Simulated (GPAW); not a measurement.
Runs of GPAW 26.7.0 on BP. All rows change the cell; the cell of one of them follows. The typed cell holds 2 atoms: a = 2.773 Å, b = 3.741 Å, c = 3.009 Å, α = 60.94°, β = 56.66°, γ = 65.97°. 

| task | level | potentials or basis | cell | k mesh | smearing | mixer | maxiter | band path | band points | optimizer | other keys | mesh quality | gap on the mesh (eV) | pressure (GPa) | largest force (eV/Å) |
| --- | --- | --- | --- | --- | --- | --- | --- | --- | --- | --- | --- | --- | --- | --- | --- |
| band structure | vdW-DF-cx | GPAW PAW data sets (gpaw-data 1.2.1), pw | cell sheared at random, sigma 0.1, atoms nudged by 0.01 Å | 12 × 8 × 11 | gaussian 0.01 eV | msr1 nmaxold=20 | 75 | XGY,LGZ,NGM,RG | 80 | - | several, not listed | not flagged | - | - | 1.59 |
| relaxation of the atoms | r2SCAN+D4 | GPAW PAW data sets (gpaw-data 1.2.1), pw | atoms relaxed from: cell sheared at random, sigma 0.1, atoms nudged by 0.01 Å | 7 × 5 × 7 | fermi-dirac 0.05 eV | - | 150 | - | - | BFGSLineSearch | - | coarse | none | - | 0.03 |
| single point | PBE | GPAW PAW data sets (gpaw-data 1.2.1), pw | cell sheared at random, sigma 0.1, atoms nudged by 0.01 Å | 12 × 8 × 11 | fermi-dirac 0.05 eV | - | 150 | - | - | - | - | not flagged | none | 28.4 | 1.49 |
| atomic charges | PBEsol | PAW data sets generated in the run's folder for this functional, pw | cell sheared at random, sigma 0.1, atoms nudged by 0.01 Å | 12 × 8 × 11 | fermi-dirac 0.05 eV | - | 150 | - | - | - | - | not flagged | none | (a) | 1.54 |

Alike in all rows: no spin polarisation; cutoff (eV) 800.

Problem. Estimate the missing entries.

Solution. (a) 24.9.

Caveats: some runs use coarse meshes; the PAW data sets were made with another functional, which shifts forces and pressure a little (some runs); forces of over 1 eV/Å show positions far from the minimum, so gaps and moduli don't describe the material at rest (some runs); the real-space grid changes only in steps as the cell moves (some runs); pairwise dispersion overbinds metals, which lowers pressure and volume (some runs); the pressure on the cell as given is tens of GPa (some runs); so large a pressure means that the cell lies far from this level's equilibrium, or that cutoff or potentials fall short (some runs).

A gap of «none» marks a metal or a gap under the smearing width.

Run times: 4 timed runs behind this (inputs of 2 atoms) took 76 s to 5.1 min of wall time each, on one thread of Arm Neoverse V2 or Intel Xeon Platinum 8375C (Ice Lake). Of these: PBE single point, 85 s; vdW-DF-cx band structure, 87 s; r2SCAN+D4 relaxation, 5.1 min. This isn't a like-for-like benchmark. The hosts were shared with other jobs.
